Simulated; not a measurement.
Crystal: FeI2.

```
I Fe
1.0
     4.04000    0.00000    0.00000
    -2.02000    3.49874    0.00000
     0.00000    0.00000    6.75000
I Fe
2 1
Direct
  0.66667 0.33333 0.75000
  0.33333 0.66667 0.25000
  0.00000 0.00000 0.00000
```

* Program: an electronic-structure code
* Task: relaxation of cell and atoms
* Functional: PBEsol
* Potentials or basis: built-in PAW
* Cutoff: 420 eV (not typed: the program's choice for these potentials)
* k mesh: 8 × 8 × 4
* Occupations: fermi-dirac, width 0.05 eV
* Spin: collinear spin, ferromagnetic start
* Starting moments: [0.0, 0.0, 3.0] μB

At the start: volume 31.80 Å³/atom.

Problem. How do energy, volume and symmetry change on relaxing?

Solution. It ends after 8 steps and the volume is 30.15 Å³/atom (-5.2 %); space group P-3m1 (No. 164, to 0.05 Å); moment 4.00 μB per cell.

Step by step:
| step | energy change (eV) | largest force (eV/Å) | volume (Å³) |
| --- | --- | --- | --- |
| 1 | 0.0000 | 0.7580 | 95.41 |
| 2 | -0.0924 | 0.5506 | 92.75 |
| 3 | -0.1454 | 0.0505 | 90.58 |
| 4 | -0.1486 | 0.0140 | 89.70 |
| 5 | -0.1491 | 0.0033 | 89.87 |
| 6 | -0.1491 | 0.0037 | 90.22 |
| 7 | -0.1491 | 0.0008 | 90.44 |
| 8 | -0.1481 | 0.0008 | 90.44 |

Final structure:
```cif
data_structure
_symmetry_space_group_name_H-M 'P 1'
_symmetry_Int_Tables_number 1
_cell_length_a 3.9055
_cell_length_b 3.9055
_cell_length_c 6.8465
_cell_angle_alpha 90.000
_cell_angle_beta 90.000
_cell_angle_gamma 120.000
_cell_volume 90.44
loop_
_atom_site_label
_atom_site_type_symbol
_atom_site_fract_x
_atom_site_fract_y
_atom_site_fract_z
_atom_site_occupancy
I1 I 0.66667 0.33333 0.76580 1
I2 I 0.33333 0.66667 0.23420 1
Fe1 Fe 0.00000 0.00000 0.00000 1
```

Caveat: the plane-wave basis is chosen anew once the cell has moved, so the energies of steps on either side of that aren't comparable; this functional lacks dispersion, which binds the layers, so the pressure and a relaxed spacing across them are unreliable; the PAW data sets come from PBE, with cores solved anew for the run's functional, which leaves a small shift of forces and pressure.

Time and hardware: a run of the PBEsol cell relaxation behind this (3 atoms in its input) took 56 s (wall time) on 2 threads of Arm Neoverse V2, with a peak memory of 0.5 GiB. The command was `dft run input.yaml --threads 2 --pin off --max-ram 5632MiB --backend cpu --events-out ev --progress --plain --runs-dir out`. The host was shared, so the time is rough. The program was a development build.
